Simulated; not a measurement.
## Molecular dynamics of BaPbO3

Level of theory: DFT, PBE, scalar-relativistic, no spin polarisation; plane waves to 420 eV with PAW datasets, Γ-centred 3×3×3 mesh, 0.05 eV Gaussian smearing. The datasets are the program's generated set soft_2.

The chain of runs began from a cell as deposited in COD, expanded in volume.

A 1×1×1 supercell of the relaxed crystal (10 atoms) starts from its ideal positions with Maxwell–Boltzmann velocities for 1200 K; NVT with a Nosé–Hoover thermostat, time step 2.0 fs.

```xyz
10
Lattice="-3.059 4.326 3.099 3.059 -4.326 3.099 3.059 4.326 -3.099" Properties=species:S:1:pos:R:3 pbc="T T T"
Ba    3.059   -2.163    3.051
Ba    0.000    6.490    0.048
Pb    0.000    0.000    3.099
Pb    3.059    0.000    0.000
O     1.530   -0.379    1.550
O     1.530    0.379    4.649
O     1.530    4.706    1.550
O     1.530    3.947   -1.550
O     0.000    2.163    2.632
O     3.059    2.163    0.467
```

How do temperature, potential energy and pressure develop over the first steps?

Kinetic energy flows into the lattice: the temperature goes from 1200 K to a minimum of 415 K at 26 fs and stands at 525 K after 40 fs, with the potential energy 82 meV/atom over the start. Starting from the bottom of their wells, the modes swing together and trade kinetic for potential energy, and the thermostat adds or takes energy besides: kinetic plus potential energy has changed by 3 meV/atom at the last step. The run is far too short for thermal averages. The temperature counts 3N − 3 degrees of freedom, and the pressure holds the kinetic part.

```
t (fs)  T (K)  E_pot − E_pot(0) (meV/atom)  P (GPa)  rms shift (Å)  drift of the conserved energy (meV/atom)
   0.0   1200                          0.0     1.02          0.000                                      0.00
   4.0   1150                          5.8     1.23          0.046                                      0.01
   8.0   1011                         22.1     1.79          0.090                                      0.05
  12.0    813                         45.3     2.53          0.129                                      0.15
  16.0    614                         68.6     3.22          0.161                                      0.26
  20.0    474                         85.2     3.62          0.186                                      0.31
  24.0    417                         92.0     3.67          0.203                                      0.26
  28.0    424                         91.5     3.44          0.212                                      0.19
  32.0    456                         88.3     3.13          0.216                                      0.15
  36.0    489                         85.1     2.87          0.215                                      0.16
  40.0    525                         81.8     2.72          0.211                                      0.19
```

Positions (Å) and forces (eV/Å) at t = 26.0 fs:

```xyz
10
Lattice="-3.059 4.326 3.099 3.059 -4.326 3.099 3.059 4.326 -3.099" Properties=species:S:1:pos:R:3:forces:R:3 pbc="T T T"
Ba    3.075   -2.106    2.941   -0.202   -0.197    0.705
Ba   -0.041    6.481    0.116    0.820    0.767   -0.774
Pb   -0.008   -0.019    3.143    1.381   -0.080   -1.632
Pb    3.062   -0.007    0.003   -0.543    0.241   -0.432
O     1.419   -0.457    1.564   -0.027    0.195    0.115
O     1.911    0.501    4.483   -1.538   -0.844    0.580
O     1.688    4.589    1.471   -0.942    0.474    1.354
O     1.439    3.939   -1.688    0.963   -0.393    1.182
O    -0.162    2.204    2.495    0.255   -0.383    0.447
O     3.167    2.118    0.734   -0.166    0.221   -1.543
```

Scalar-relativistic only: spin–orbit splittings of the heavy atoms' levels are missing. The k-mesh is coarse, so small energy differences aren't converged.

Time and hardware: the run behind this (10 atoms in its input) took 91 s of wall time on 8 threads (processor not recorded). Command: `dft run input.yaml --threads 8 --pin off --max-ram 12288MiB --backend cpu --events-out ev --progress --plain --runs-dir out`. The program was a development build.
